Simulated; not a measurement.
# Two inputs for As2O3 with an O vacancy

Cell: a cell of As2O3 (space group Fd-3m) built from an entry of the Crystallography Open Database (COD), with all atoms left at the host's positions.

```xyz
19
Lattice="0.0000 5.5367 5.5367 5.5367 0.0000 5.5367 5.5367 5.5367 0.0000" Properties=species:S:1:pos:R:3 pbc="T T T"
As    4.3985    4.3985    4.3985
As    9.4433    7.1668    7.1668
As    6.6750    6.6750    4.3985
As    7.1668    9.4433    7.1668
As    4.3985    6.6750    6.6750
As    9.4433    9.4433    9.4433
As    6.6750    4.3985    6.6750
As    7.1668    7.1668    9.4433
O     5.5367    3.6254    5.5367
O    10.2163    8.3051    8.3051
O     5.5367    7.4480    5.5367
O     8.3051    6.3938    8.3051
O     5.5367    5.5367    3.6254
O     8.3051   10.2163    8.3051
O     5.5367    5.5367    7.4480
O     7.4480    5.5367    5.5367
O     8.3051    8.3051    6.3938
O     3.6254    5.5367    5.5367
O     8.3051    8.3051   10.2163
```

Atoms are numbered from 1 in the order listed; like atoms form one site, named after its first atom.

Reference run. Method: Kohn–Sham DFT, PBE, plane waves and PAW, scalar-relativistic, collinear spin, 420 eV cutoff, Γ-centred 3×3×3 k-points, Fermi–Dirac smearing 0.01 eV. Start moments as typed (μB): 0 0 0 0.5 0 0 0 0.5 0 0 0 0 0 0 0 0 0 0 0 by atom.

Problem. The input is changed as follows: `kpoints.mp_grid.grid`: [3, 3, 3] → [2, 2, 2]. What happens to V_zz (10²¹ V/m²) and η?

Solution. 

```json
{"site": "As1", "atom": "1", "V_zz reference": "-27.9", "η reference": "0.01", "V_zz changed": "-27.9", "η changed": "0.01"}
{"site": "As2", "atom": "2", "V_zz reference": "-28.1", "η reference": "0.13", "V_zz changed": "-28.1", "η changed": "0.13"}
{"site": "As3", "atom": "3", "V_zz reference": "-28.2", "η reference": "0.01", "V_zz changed": "-28.2", "η changed": "0.01"}
{"site": "As4", "atom": "4", "V_zz reference": "22.2", "η reference": "0.95", "V_zz changed": "22.3", "η changed": "0.96"}
{"site": "O9", "atom": "9", "V_zz reference": "11.85", "η reference": "0.62", "V_zz changed": "11.84", "η changed": "0.62"}
{"site": "O10", "atom": "10", "V_zz reference": "11.87", "η reference": "0.64", "V_zz changed": "11.85", "η changed": "0.64"}
{"site": "O12", "atom": "12", "V_zz reference": "11.68", "η reference": "0.66", "V_zz changed": "11.67", "η changed": "0.66"}
{"site": "O16", "atom": "16", "V_zz reference": "11.95", "η reference": "0.65", "V_zz changed": "11.94", "η changed": "0.65"}
{"site": "O18", "atom": "18", "V_zz reference": "12.40", "η reference": "0.62", "V_zz changed": "12.37", "η changed": "0.63"}
```

The largest change of V_zz is on As4, from 22.2 to 22.3. SCF iterations: 15 and 15. In the changed run the k-mesh is coarser than the standard one, yet the gradients stay close to the reference.

On the reference run: The defect repeats with the cell of 19 atoms, so it feels its images: sites between two images don't show the values beside a lone defect, and zeros or small values of η there can come from the images' arrangement. As and O carry a gradient in the pure host already, so the values there aren't the defect's effect alone. The cell keeps the host's lattice, where the PBE pressure is 6 GPa. The start moments die out, and the run ends without spin. The neighbours have not yet relaxed around the defect (largest force 1.8 eV/Å), so a real crystal will differ.

Of two timed runs behind this (inputs of 19 atoms), the shorter needed 46 s of wall time and the longer 1.9 min, on one thread of Intel Xeon Platinum 8259CL (Skylake/Cascade Lake). Launch command: `dft run input.yaml --threads 1 --pin off --max-ram 3072MiB --backend cpu --events-out ev --progress --plain --runs-dir out`. The machines were shared, so the times are rough. The program was a development build.
